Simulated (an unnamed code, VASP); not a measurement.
**CaF2 (Fluorite): VASP and the unnamed code over several settings**

```
CELL_PARAMETERS angstrom
0.00000 2.73100 2.73100
2.73100 0.00000 2.73100
2.73100 2.73100 0.00000
ATOMIC_POSITIONS crystal
Ca 0.00000 0.00000 0.00000
F 0.75000 0.75000 0.75000
F 0.25000 0.25000 0.25000
```

Single points on this cell with VASP 6.6.1 and the unnamed code. Each row is one pair of runs. Alike in all rows: spin: off; k mesh: 8 × 8 × 8; smearing: fermi-dirac, width 0.05 eV; VASP's potentials, cutoff: VASP PAW PBE potentials, release 64 (Ca_sv, F), 520 eV.

```tsv
level	unnamed code's potentials, cutoff	gap on the k mesh at the Fermi level (eV), VASP	gap on the k mesh at the Fermi level (eV), the unnamed code	least direct gap on the mesh (eV), VASP	least direct gap on the mesh (eV), the unnamed code	pressure (GPa), VASP	pressure (GPa), the unnamed code
PBE	JTH PAW, 1500 eV	7.28	7.29	7.53	7.55	2.5	2.2
PBE	unnamed-code PAW, 420 eV	7.28	7.30	7.53	7.56	2.5	2.2
PBE	unnamed-code PAW earlier set, 1300 eV	7.28	7.29	7.53	7.55	2.5	2.2
PBE	SPMS NC, 1007 eV	7.28	7.34	7.53	7.59	2.5	2.0
PBE	PseudoDojo standard (PBE files), 1143 eV	7.28	7.33	7.53	7.59	2.5	1.9
PBE	PseudoDojo stringent (PBE files), 1143 eV	7.28	?	7.53	?	2.5	?
```

Problem. Fill in what the unnamed code gave in row 6.

Solution. gap on the k mesh at the Fermi level (eV): 7.33; least direct gap on the mesh (eV): 7.59; pressure (GPa): 1.9.

Caveats: the pressure holds a Pulay correction of +0.6 GPa for the finite cutoff (unnamed code).

Wall times: PBE single point in the unnamed code (6 runs), 0.72 to 3.8 s each on 1 to 2 threads. They ran on various AMD EPYC, Arm Neoverse and Intel Xeon processors. The times give a sense of scale, and aren't a controlled comparison. The hosts were shared with other jobs. The unnamed code was a development build.
